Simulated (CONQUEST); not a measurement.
## Pb under changes of volume

One of the cells (30.323 Å³/atom); the others are scaled copies at fixed shape and fractional positions:

```
Pb
1.0
     3.50021    0.00000    0.00000
     0.00000    3.50021    0.00000
     0.00000    0.00000    4.95004
Pb
2
Cartesian
  0.0000 0.0000 0.0000
  1.7501 1.7501 2.4750
```

```yaml
Program: CONQUEST 1.3
Functional: PBE
Potentials_or_basis: PseudoDojo NC PBE, DZ, grid of 36 × 36 × 48 points
k_mesh: 8 × 8 × 6
Occupations: fermi-dirac, width 0.05 eV
Spin: no spin polarisation
```

```csv
volume (Å³/atom),energy over the lowest point (meV/atom),pressure (GPa)
28.503,86.99,7.6
29.110,61.45,6.0
29.716,41.13,4.7
30.323,?,?
30.929,13.48,2.8
31.535,4.91,1.9
32.142,0.00,0.8
```

What does the run at 30.323 Å³/atom give?

Energy over the lowest point 25.76 meV/atom; pressure 3.6 GPa.

Worked out: A Birch-Murnaghan fit of order 3 (a polynomial in V^(-2/3)) to the other rows has its minimum at 32.98 Å³/atom, just outside them, with B0 = V·E''(V) = 35 GPa and B' = 5.2. It gives 25.22 meV/atom at 30.323 Å³/atom, against the run's 25.76, and -dE/dV = 3.6 GPa, against 3.6.

Energies are extrapolated to zero smearing.

Caveats: the atomic basis is small; the basis of atomic orbitals isn't converged, which shifts pressures, moduli and gaps; the run breaks the cell's symmetry a little (some runs).

Timing: 7 timed runs behind this (PBE equation of state) took 14 to 20 s of wall time each (median 16 s), on one thread of Intel Xeon Platinum 8488C (Sapphire Rapids). Launch command: `Conquest`. The hosts were shared with other jobs, which can slow a run.
